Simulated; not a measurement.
# CaGa2 (P6/mmm): equation of state

How stiff is CaGa2 in PBE, and what volume does it want? The cell is scaled to several volumes.

Program: an electronic-structure code. These are calculated values, not measurements. Logs are shortened: lines on timing, memory, paths and dates and some standing lists are left out, and cuts for length are marked.

## 1. The crystal as given

The structure is hexagonal, space group P6/mmm (No. 191). Conventional cell: a = 4.239 Å, b = 4.239 Å, c = 4.416 Å, α = 90.00°, β = 90.00°, γ = 120.00°. Ga (site symmetry -6m2) has 3 Ga at 2.45 Å as nearest neighbours. Ca (site symmetry 6/mmm) has 12 Ga at 3.30 Å as nearest neighbours.

The cell comes from a database or a generator and needn't be the stable form of this composition.

## 2. Single point, PBE, 21.53 Å³/atom (volume scaled by 0.94)

The input, input.yaml:

```yaml
crystal:
  lattice:
    - [4.1523265236, 0.0, 0.0]
    - [-2.0761632618, 3.5960202543, 0.0]
    - [0.0, 0.0, 4.326252995]
  atoms:
    - { symbol: Ga, position: [0.6666666667, 0.3333333333, 0.5] }
    - { symbol: Ga, position: [0.3333333333, 0.6666666667, 0.5] }
    - { symbol: Ca, position: [0.0, 0.0, 0.0] }
hamiltonian:
  xc: pbe
  pseudopotentials: { kind: paw }
kpoints:
  mp_grid: { grid: [7, 7, 6] }
scf:
  occupations: { method: fermi_dirac, width: 0.05 }
output:
  forces: true
  stress: true
  eigenvalues: true
```

Potentials or basis: built-in PAW.

Run with:

```sh
$ dft run input.yaml --threads 2 --pin off --max-ram 5120MiB --backend cpu --events-out ev --progress --plain --runs-dir out
```

Output:

```text
Warning: RAYON_NUM_THREADS=2 ignored (pool sized by the plan → 2); use --threads N
Engine: dft, aarch64-unknown-linux-gnu
Pseudopotentials: kind: paw
Pseudopotential: Ga, paw, valence charge 13, recommended cutoff 420 eV (normal), Ga.paw
Pseudopotential: Ca, paw, valence charge 10, recommended cutoff 420 eV (normal), Ca.paw
Functional definition: PBE
  parameter kappa = 0.804
  parameter beta = 0.06672455060314922
  exchange = pbe_x(kappa = kappa, mu = beta*pi^2/3)
  correlation = pbe_c(beta = beta)
Crystal: 3 atoms, lattice volume = 64.599 Å³
Basis set: ecut = 420 eV, 1221 PW (Γ), exchange–correlation on 60×60×60 points (8 copies of the dense FFT grid, shifted against one another)
Bands: 22, of which v1, the nominal top of the filled ones, is band 18 counted from 1 (17 counted from 0)
Symmetry: 24 space group operations
Space group: P6/mmm (ITA 191), of the structure as read, at distance tolerance 4.0e-5 Å
k-points: 32 of 294
Non-local potential: Ga, projectors of the file, l = 0: 2, l = 1: 2, l = 2: 3, l = 3: 1
Non-local potential: Ca, projectors of the file, l = 0: 3, l = 1: 2, l = 2: 2
PAW form: soft (Blöchl's): semilocal exchange-correlation on the pseudo side does not see the compensation charge
PAW one-centre angular grid: Ga, 590 points (default); XC on 64 Gauss nodes
PAW one-centre angular grid: Ca, 110 points (default); XC on 64 Gauss nodes
Initial density: superposition of atomic densities (neutral atoms: chi_scale 0, normalization atom), corrected by the library's trained network
Initial wavefunctions: pseudopotential atomic-orbital guess
Functional: x = pbe(κ = 0.804, μ = 0.2195149727645171), c = pbe(β = 0.06672455060314922)
SCF iter   1: F=—  HF=-9384.261098 eV  |F-HF|=—  |Δ(HF+E_count)|=         —  Δρ=2.42e-3  dr2=6.18e-3  ethr=1.77e-3  ⟨swp⟩=6.7  Hψ=3479  notcnv=0
preconditioner: auto → Kerker (q_TF=auto, 2.475 Å⁻¹)  [metal: Δε(μ)=0.066 eV  Ē_g=16.186 eV  σ=0.050 eV  W_gap=0.31  n_scr=20 (ndim 8)  ℏωp=26.9 eV  f_vac=0.000  D(μ)=1.80/eV (n_scr^D=8)]
SCF iter   2: F=—  HF=-9384.260457 eV  |F-HF|=—  |Δ(HF+E_count)|=   6.41e-4  Δρ=1.48e-3  dr2=2.21e-3  ethr=1.72e-5  ⟨swp⟩=1.6  Hψ=1022  notcnv=0
SCF iter   3: F=—  HF=-9384.260028 eV  |F-HF|=—  |Δ(HF+E_count)|=   4.29e-4  Δρ=5.09e-4  dr2=3.47e-4  ethr=6.15e-6  ⟨swp⟩=2.9  Hψ=1265  notcnv=0
SCF iter   4: F=—  HF=-9384.259931 eV  |F-HF|=—  |Δ(HF+E_count)|=   9.68e-5  Δρ=2.15e-4  dr2=5.97e-5  ethr=9.64e-7  ⟨swp⟩=2.0  Hψ=1149  notcnv=0
SCF iter   5: F=—  HF=-9384.259890 eV  |F-HF|=—  |Δ(HF+E_count)|=   4.09e-5  Δρ=1.14e-4  dr2=6.73e-6  ethr=1.66e-7  ⟨swp⟩=2.0  Hψ=1149  notcnv=0
SCF iter   6: F=—  HF=-9384.259891 eV  |F-HF|=—  |Δ(HF+E_count)|=   6.83e-7  Δρ=2.20e-5  dr2=5.33e-7  ethr=1.87e-8  ⟨swp⟩=2.0  Hψ=826  notcnv=0
SCF iter   7: F=-9384.259891 eV  HF=-9384.259891 eV  |F-HF|=1.69e-8  |Δ(HF+E_count)|=  3.06e-10  Δρ=5.34e-6  dr2=4.12e-8  ethr=2.78e-10  ⟨swp⟩=5.2  Hψ=3165  notcnv=0
SCF 1 converged in 7 iterations: F = -9384.259891 eV  dr2 = 4.12e-8
SCF converged after 7 iterations
Free energy (F): -9384.259891 eV
Harris-Foulkes:  -9384.259891 eV  (|F-HF|=1.69e-8)
Internal energy: -9384.245221 eV  (E = F + TS)
E sigma→0 (E₀):  -9384.252556 eV
Entropy (-TS):   -0.014669 eV (-4.890 meV/atom)
Fermi energy:    8.825986 eV
--- Per-component energies (eV) ---
  E_band       = -214.893347
  E_kinetic    = 512.349341
  E_local      = -4744.694857  (includes V_loc(G=0)·N_el)
  E_nonlocal   = 907.127682
  E_hartree    = 2138.207171
  E_xc         = -278.127684
  E_vxc        = -290.648335  (∫ρ·V_xc dr)
  E_paw        = -4829.301432  (= ΣΔE_a)
  E_vpaw       = -875.442933  (= ΣTr[D̂ρ^β])
  E_aug_tail   = -0.000229  (compensation charges beyond the density's cutoff)
  E_ewald      = -3089.805213
  E_smearing   = -0.014669  (= −TS)
  E_closure    = -0.000000  (closes the sum)
  Σ components = -9384.259891   (vs F -9384.259891, Δ=0.00e0)
--- Forces (eV/Å), atoms counted from 1 ---
  atom   1  Ga     0.00000000     0.00000000     0.00000000
  atom   2  Ga     0.00000000    -0.00000000     0.00000000
  atom   3  Ca     0.00000000    -0.00000000     0.00000000
  max |Σ_I F_I| component: 5.55e-17 eV/Å
--- Stress (GPa, compression-positive) ---
        6.326931      -0.000000       0.000000
       -0.000000       6.326931       0.000000
        0.000000       0.000000       3.132667
  P = ⅓ Tr σ = 5.2622 GPa (52.622 kbar)
--- Band table (eV; the first three rows and the last of 32) ---
  k-point 0: bands = ["-32.0433", "-13.0866", "-13.0400", "-13.0400", "-5.9224", "-5.8063", "-5.8063", "-5.7772", "-5.7772", "-5.5995", "-5.5995", "-5.4863", "-5.4863", "-5.4468", "-0.7361", "8.2607", "8.9401", "8.9401", "9.6206", "10.6503", "12.7955", "12.7955"]
  k-point 1: bands = ["-32.0429", "-13.0977", "-13.0392", "-13.0392", "-5.9200", "-5.8062", "-5.8062", "-5.7786", "-5.7786", "-5.6007", "-5.6007", "-5.4855", "-5.4855", "-5.4444", "-0.5839", "6.8974", "9.1145", "9.1145", "10.8040", "10.8513", "11.8521", "11.8521"]
  k-point 2: bands = ["-32.0422", "-13.1197", "-13.0377", "-13.0377", "-5.9151", "-5.8060", "-5.8060", "-5.7816", "-5.7816", "-5.6030", "-5.6030", "-5.4839", "-5.4839", "-5.4397", "-0.2308", "5.4362", "9.5779", "9.5779", "11.1892", "11.1892", "11.2009", "12.1143"]
  k-point 31: bands = ["-32.0371", "-13.1106", "-13.0907", "-13.0738", "-6.1020", "-5.9045", "-5.8732", "-5.8389", "-5.6746", "-5.6080", "-5.4726", "-5.4497", "-5.4381", "-5.2347", "2.1300", "3.3652", "6.2176", "7.4990", "8.3265", "12.2775", "13.0029", "13.3722"]
```

Run time: 1.3 s. Hardware: 2 threads of Arm Neoverse V2, shared host; peak memory 0.34 GiB.

Results:

```yaml
Free_energy: -9384.2599 eV
Pressure: 5.3 GPa
Band_gap_on_the_k_mesh: none (metal or under the smearing width)
```

## 3. Single point, PBE, 21.99 Å³/atom (volume scaled by 0.96)

input.yaml: that of step 2 with these lines changed.

```diff
@@ -2,5 +2,5 @@
   lattice:
-    - [4.1523265236, 0.0, 0.0]
-    - [-2.0761632618, 3.5960202543, 0.0]
-    - [0.0, 0.0, 4.326252995]
+    - [4.1815692232, 0.0, 0.0]
+    - [-2.0907846115, 3.621345175, 0.0]
+    - [0.0, 0.0, 4.3567205692]
   atoms:
```

Potentials or basis: built-in PAW.

Run with:

```sh
$ dft run input.yaml --threads 2 --pin off --max-ram 5120MiB --backend cpu --events-out ev --progress --plain --runs-dir out
```

It took 1.3 s on 2 threads of Arm Neoverse V2, shared host; peak memory 0.34 GiB.

It converged, with:

| Property | Result |
| --- | --- |
| Free energy | -9384.2987 eV |
| Pressure | 3.8 GPa |
| Band gap on the k mesh | none (metal or under the smearing width) |

## 4. Single point, PBE, 22.45 Å³/atom (volume scaled by 0.98)

input.yaml: that of step 3 with these lines changed.

```diff
@@ -2,5 +2,5 @@
   lattice:
-    - [4.1815692232, 0.0, 0.0]
-    - [-2.0907846115, 3.621345175, 0.0]
-    - [0.0, 0.0, 4.3567205692]
+    - [4.2104085429, 0.0, 0.0]
+    - [-2.1052042714, 3.6463207585, 0.0]
+    - [0.0, 0.0, 4.3867678674]
   atoms:
@@ -20 +20,5 @@
   eigenvalues: true
+  write_density: true
+  write_potential: true
+  elf: true
+  volumetric_format: npy
```

Run with:

```sh
$ dft run input.yaml --threads 2 --pin off --max-ram 5120MiB --backend cpu --events-out ev --progress --plain --runs-dir out
```

Run time: 1.6 s. Hardware: 2 threads of Arm Neoverse V2, shared host; peak memory 0.34 GiB.

Results (log left out):

| Property | Result |
| --- | --- |
| Free energy | -9384.3259 eV |
| Pressure | 2.5 GPa |
| Band gap on the k mesh | none (metal or under the smearing width) |

## 5. Single point, PBE, 22.91 Å³/atom

input.yaml: that of step 4 with these lines changed.

```diff
@@ -2,5 +2,5 @@
   lattice:
-    - [4.2104085429, 0.0, 0.0]
-    - [-2.1052042714, 3.6463207585, 0.0]
-    - [0.0, 0.0, 4.3867678674]
+    - [4.2388581123, 0.0, 0.0]
+    - [-2.1194290561, 3.6709588083, 0.0]
+    - [0.0, 0.0, 4.41640909]
   atoms:
@@ -20,5 +20 @@
   eigenvalues: true
-  write_density: true
-  write_potential: true
-  elf: true
-  volumetric_format: npy
```

Run with:

```sh
$ dft run input.yaml --threads 2 --pin off --max-ram 5120MiB --backend cpu --events-out ev --progress --plain --runs-dir out
```

Wall time 1.2 s (2 threads of Arm Neoverse V2, shared host); peak memory 0.34 GiB.

The run converged. Its results:

| Property | Result |
| --- | --- |
| Free energy | -9384.3425 eV |
| Pressure | 1.4 GPa |
| Band gap on the k mesh | none (metal or under the smearing width) |

## 6. Single point, PBE, 23.37 Å³/atom (volume scaled by 1.02)

input.yaml: that of step 5 with these lines changed.

```diff
@@ -2,5 +2,5 @@
   lattice:
-    - [4.2388581123, 0.0, 0.0]
-    - [-2.1194290561, 3.6709588083, 0.0]
-    - [0.0, 0.0, 4.41640909]
+    - [4.2669308384, 0.0, 0.0]
+    - [-2.1334654192, 3.6952705023, 0.0]
+    - [0.0, 0.0, 4.4456576847]
   atoms:
@@ -20 +20,5 @@
   eigenvalues: true
+  write_density: true
+  write_potential: true
+  elf: true
+  volumetric_format: npy
```

Potentials or basis: built-in PAW.

Run with:

```sh
$ dft run input.yaml --threads 2 --pin off --max-ram 5120MiB --backend cpu --events-out ev --progress --plain --runs-dir out
```

It took 1.7 s on 2 threads of Arm Neoverse V2, shared host; peak memory 0.34 GiB.

The run converged. Its results:

```
Free energy            : -9384.3496 eV
Pressure               : 0.3 GPa
Band gap on the k mesh : none (metal or under the smearing width)
```

## 7. Single point, PBE, 23.82 Å³/atom (volume scaled by 1.04)

input.yaml: that of step 6 with these lines changed.

```diff
@@ -2,5 +2,5 @@
   lattice:
-    - [4.2669308384, 0.0, 0.0]
-    - [-2.1334654192, 3.6952705023, 0.0]
-    - [0.0, 0.0, 4.4456576847]
+    - [4.2946389579, 0.0, 0.0]
+    - [-2.1473194789, 3.7192664377, 0.0]
+    - [0.0, 0.0, 4.4745264007]
   atoms:
@@ -20,5 +20 @@
   eigenvalues: true
-  write_density: true
-  write_potential: true
-  elf: true
-  volumetric_format: npy
```

Run with:

```sh
$ dft run input.yaml --threads 2 --pin off --max-ram 5120MiB --backend cpu --events-out ev --progress --plain --runs-dir out
```

It took 1.4 s on 2 threads of Arm Neoverse V2, shared host; peak memory 0.34 GiB.

The run converged. Its results:

- Free energy: -9384.3482 eV
- Pressure: -0.6 GPa
- Band gap on the k mesh: none (metal or under the smearing width)

## 8. Single point, PBE, 24.28 Å³/atom (volume scaled by 1.06)

input.yaml: that of step 7 with these lines changed.

```diff
@@ -2,5 +2,5 @@
   lattice:
-    - [4.2946389579, 0.0, 0.0]
-    - [-2.1473194789, 3.7192664377, 0.0]
-    - [0.0, 0.0, 4.4745264007]
+    - [4.3219940837, 0.0, 0.0]
+    - [-2.1609970418, 3.7429566715, 0.0]
+    - [0.0, 0.0, 4.5030273372]
   atoms:
```

Run with:

```sh
$ dft run input.yaml --threads 2 --pin off --max-ram 5120MiB --backend cpu --events-out ev --progress --plain --runs-dir out
```

It took 1.4 s on 2 threads of Arm Neoverse V2, shared host; peak memory 0.34 GiB.

It converged, with:

```
Free energy            : -9384.3391 eV
Pressure               : -1.5 GPa
Band gap on the k mesh : none (metal or under the smearing width)
```

## 9. Equation of state, PBE

Potentials or basis: built-in PAW.

This step only gathers the single runs of the series.

What came out:

```
Equilibrium volume                        : 23.51 Å³/atom
Bulk modulus at fixed shape and positions : 49 GPa
Pressure derivative of the bulk modulus   : 4.4
```

Energy against volume, from the lowest point:
```
volume (Å³/atom)  energy (meV/atom)
          21.533              29.90
          21.991              16.95
          22.449               7.91
          22.907               2.37
          23.366               0.00
          23.824               0.47
          24.282               3.49
```

Caveat: the cell was scaled at fixed shape and fractional positions, which overstates the stiffness of a crystal with free parameters, most of all of layers and chains.
